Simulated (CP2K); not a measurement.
Runs of CP2K 2026.2 on TiTeSe. It takes space group P3m1 (No. 156, trigonal). Conventional cell: a = 3.685 Å, b = 3.685 Å, c = 6.635 Å, α = 90.00°, β = 90.00°, γ = 120.00°. Te (site symmetry 3m) is surrounded by 3 Ti at 2.79 Å. Se (site symmetry 3m) has 3 Ti at 2.54 Å as nearest neighbours. Ti (site symmetry 3m) is surrounded by 3 Se at 2.54 Å and 3 Te at 2.79 Å. The cell comes from a database or a generator and needn't be the stable form of this composition.

| task | level | potentials or basis | cell | k mesh | smearing | EPS_DEFAULT | k points reduced by the point group | NGRIDS | points a segment of the path (NPOINTS) | bands added on the path | gap on the mesh (eV) | pressure (GPa) | largest force (eV/Å) |
| --- | --- | --- | --- | --- | --- | --- | --- | --- | --- | --- | --- | --- | --- |
| band structure | r2SCAN | POTENTIAL_UZH Te GTH-SCAN-q6, Se GTH-SCAN-q6, Ti GTH-SCAN-q12; TZVP-MOLOPT-SCAN-GTH basis | as given | 8 × 8 × 4 | fermi-dirac 0.01 eV | 1.0E-10 | yes | 4 | 10 | 2 | none | 0.0 | (b) |
| band structure | LDA | GTH_POTENTIALS Te GTH-PADE-q6, Se GTH-PADE-q6, Ti GTH-PADE-q12; TZVP-MOLOPT-PBE-GTH basis | as given | 8 × 8 × 4 | fermi-dirac 0.0259 eV | 1.0E-9 | yes | 5 | 10 | 2 | none | (a) | 0.25 |
| band structure | TASK | POTENTIAL_UZH Te GTH-SCAN-q6, Se GTH-SCAN-q6, Ti GTH-SCAN-q12; TZVP-MOLOPT-SCAN-GTH basis | as given | 8 × 8 × 4 | fermi-dirac 0.1 eV | 1.0E-9 | yes | 4 | 10 | 6 | none | 5.2 | 0.20 |
| relaxation of cell and atoms | LDA | GTH_POTENTIALS Te GTH-PADE-q6, Se GTH-PADE-q6, Ti GTH-PADE-q12; TZVP-MOLOPT-PBE-GTH basis | relaxed | 6 × 6 × 3 | fermi-dirac 0.05 eV | 1.0E-9 | - | 4 | - | - | none | 0.0 | 0.06 |

Alike in all rows: no spin polarisation.

Problem. Estimate the missing entries.

Solution. (a) -4.1; (b) 0.04.

Caveats: the basis of atomic orbitals isn't converged, which shifts pressures, moduli and gaps; the potentials were made for another functional, which shifts forces and pressure (some runs); more than 0.5 GPa of stress was left at the end, so the final cell isn't listed (some runs).

A k mesh can miss the band edges, and the runs leave out spin-orbit coupling on Se, Te.

A gap of «none» marks a metal or a gap under the smearing width.

Not every run made on this cell is shown here.

Wall-clock times with 3 atoms in the input: LDA band structure, 30 s; r2SCAN band structure, 4.8 min; LDA cell relaxation, 4.9 min; TASK band structure, 5 min. They ran on one thread of various AMD EPYC, Arm Neoverse and Intel Xeon processors. Launch command of the longest: `OMP_NUM_THREADS=1 cp2k.psmp -i titese_bands.inp -o titese_bands.out`. This isn't a like-for-like benchmark. The hosts were shared with other jobs.
